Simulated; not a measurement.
**Relativistic treatment of InHg**

```yaml
crystal:
  lattice:
    - [1.78600, 1.03115, 4.38933]
    - [-1.78600, 1.03115, 4.38933]
    - [0.00000, -2.06230, 4.38933]
  atoms:
    - { symbol: In, position: [0.50000, 0.50000, 0.50000] }
    - { symbol: Hg, position: [0.00000, 0.00000, 0.00000] }
```

Atom numbers follow the list: In1, Hg2.

The cell is COD entry 2106113, as deposited and not checked against the literature; nothing was relaxed.

One fixed cell is solved with PBE by all-electron LAPW under different relativistic treatments. Pressure is positive in compression.

Sampling and basis: a Γ-centred 11×11×11 k mesh, Fermi–Dirac smearing of 0.05 eV, basis error target 1 meV/atom, no spin polarisation.

Q: One of the runs gave P (GPa) = 9.08, lowest level at Γ above −25 eV, from the valence-band top or, without a gap, the Fermi level (eV) = -15.85. Which setting was it?
A. scalar-relativistic
B. with spin–orbit coupling
C. non-relativistic

A: C. The full set:
```csv
setting,P (GPa),"lowest level at Γ above −25 eV, from the valence-band top or, without a gap, the Fermi level (eV)"
scalar-relativistic,4.59,-14.73
non-relativistic,9.08,-15.85
with spin–orbit coupling,3.71,-15.17
```

Cost: 3 timed runs behind this (inputs of 2 atoms) needed 45 s to 7.8 min of wall time each, on one thread of Arm Neoverse V1 (where recorded). Some hosts were shared, and the program was a development build.
